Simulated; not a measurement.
**EuRhGe3**

**What was measured.** From “Magnetic properties and complex magnetic phase diagram in non centrosymmetric EuRhGe3 and EuIrGe3 single crystals”, 2015, arxiv:1503.00936, for a powder of EuRhGe3: lattice constant a 4.407 ± 0.003 Å; lattice constant c 10.068 ± 0.007 Å.

The results are compared with them further down.

Computed with an electronic-structure code (plane waves, PAW, 420 eV cutoff): PBE+U (U_eff = 6 eV on Eu 4f), scalar-relativistic, collinear spin, Γ-centred 8×8×8 mesh, 0.05 eV Gaussian smearing. The datasets are the program's generated set soft_2.

```
CELL_PARAMETERS angstrom
-2.23162 2.23162 5.09801
2.23162 -2.23162 5.09801
2.23162 2.23162 -5.09801
ATOMIC_POSITIONS crystal
Eu 0.99982 0.99982 0.00000
Ge 0.24519 0.74519 0.50000
Ge 0.74519 0.24519 0.50000
Ge 0.58651 0.58651 0.00000
Rh 0.34910 0.34910 0.00000
```

The chain of runs began from a structure of the Materials Project database, expanded in volume; all values here are this work's own. Such entries can be computed or ordered models and not known phases.

Magnetic state: ferromagnetic, site spin moments Eu 6.91 μB.

The cell above was scaled in volume, and shape and atoms were relaxed at each volume within its symmetry. Energies are counted from the cell above.

The cell is relaxed to zero pressure at this level.

| V (Å³/atom) | ΔE (meV/atom) | P (GPa) | largest moment (μB) |
| --- | --- | --- | --- |
| 19.19 | 17.4 | 5.3 | 6.89 |
| 19.50 | 8.9 | 3.7 | 6.89 |
| 19.90 | 2.2 | 1.7 | 6.90 |
| 20.31 | 0.0 | 0.0 | 6.91 |
| 20.72 | 2.0 | -1.5 | 6.91 |
| 21.12 | 7.7 | -2.9 | 6.92 |
| 21.73 | ? | ? | ? |
| 22.34 | 43.4 | -6.2 | 6.94 |

Task: Fill in the withheld row.

Result: ΔE (meV/atom): 22.4, P (GPa): -4.7, largest moment (μB): 6.93.

Task: What do the points give for the equilibrium volume, the bulk modulus and its pressure derivative (third-order Birch–Murnaghan)?

Result: V0 = 20.31 Å³/atom, B0 = 82 GPa, B0′ = 4.6.

B0·V0 = 81.7 GPa × 20.31 Å³ = 10.35 eV/atom sets the scale: near the minimum ΔE ≈ ½ B0 V0 x², with x = V/V0 − 1, and a pressure of 0.8 GPa squeezes the volume by about 1 %. At the ends of the curve: x = −5.5 % predicts 15.7 meV/atom and the run gives 17.4; x = +10.0 % predicts 51.8 meV/atom and the run gives 43.4. Compression costs more and expansion less than the parabola says, since the crystal stiffens as it shrinks; B0′ measures that.

**Against experiment.** Measured lattice constant a of EuRhGe3: 4.407 Å (powder; “Magnetic properties and complex magnetic phase diagram in non centrosymmetric EuRhGe3 and EuIrGe3 single crystals”, 2015, arxiv:1503.00936). This calculation gives 4.463 Å (+1.3 %). A measured lattice constant c of EuRhGe3 is 10.068 Å (powder; “Magnetic properties and complex magnetic phase diagram in non centrosymmetric EuRhGe3 and EuIrGe3 single crystals”, 2015, arxiv:1503.00936); the calculated 10.196 Å misses it by +1.3 %. The calculation is for a static lattice, without zero-point motion or thermal expansion.

Spin–orbit coupling, which matters for such heavy elements, is left out. The run wasn't fully tested for a lower electronic state. Site moments are of spin, integrated over atomic spheres. Only parallel moments were tried, so the real magnetic order may be another.

Cost: 8 of the runs behind this (inputs of 5 atoms) needed 88 s to 2 min of wall time each (median 1.7 min), on 4 threads of Arm Neoverse V2. Launch command: `dft run input.yaml --threads 4 --pin off --max-ram 7168MiB --backend cpu --events-out ev --progress --plain --runs-dir out`. The hosts were shared, and the program was a development build.
